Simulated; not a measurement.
Space group Pm-3m (No. 221). a = 3.240 Å, b = 3.240 Å, c = 3.240 Å, α = 90.00°, β = 90.00°, γ = 90.00°
| atom | site | symmetry | x | y | z |
| --- | --- | --- | --- | --- | --- |
| Mn | 1b | m-3m | 0.5000 | 0.5000 | 0.5000 |
| Hg | 1a | m-3m | 0.0000 | 0.0000 | 0.0000 |

Equation of state of this MnHg structure (not necessarily the ground state), with shape and atoms relaxed at each volume where symmetry leaves them free. It has no gap at any of these volumes. Level of theory: DFT PBEsol, scalar-relativistic, plane waves, PAW.

Plane waves to 420 eV, a k mesh through Γ of 12×12×12 on the computed 2-atom cell and Gaussian smearing (0.10 eV); collinear spin.

```tsv
V (Å³/atom)	E − E(largest V) (meV/atom)	P (GPa)
15.980	8.75	6.84
16.490	-8.50	3.51
17.000	-14.00	0.02
17.510	-9.67	-2.39
18.020	0.00	-4.10
```

Question: Fit a third-order Birch–Murnaghan equation to E(V).

Answer: V0 = 17.00 Å³/atom, B0 = 92 GPa, B0' = 10.8. B0' is unusual or poorly fixed by this range.

Spin-orbit coupling is left out, which matters for the bands of heavy elements. Only parallel moments were tried here.

Wall-clock times with 2 atoms in the input, where recorded: PBEsol fixed-volume relaxation (4 runs), 35 to 36 s each on one thread of Arm Neoverse V2; PBEsol cell relaxation, 2.8 min on one thread of Arm Neoverse V1. This isn't a like-for-like benchmark. The hosts were shared, and the program was a development build.
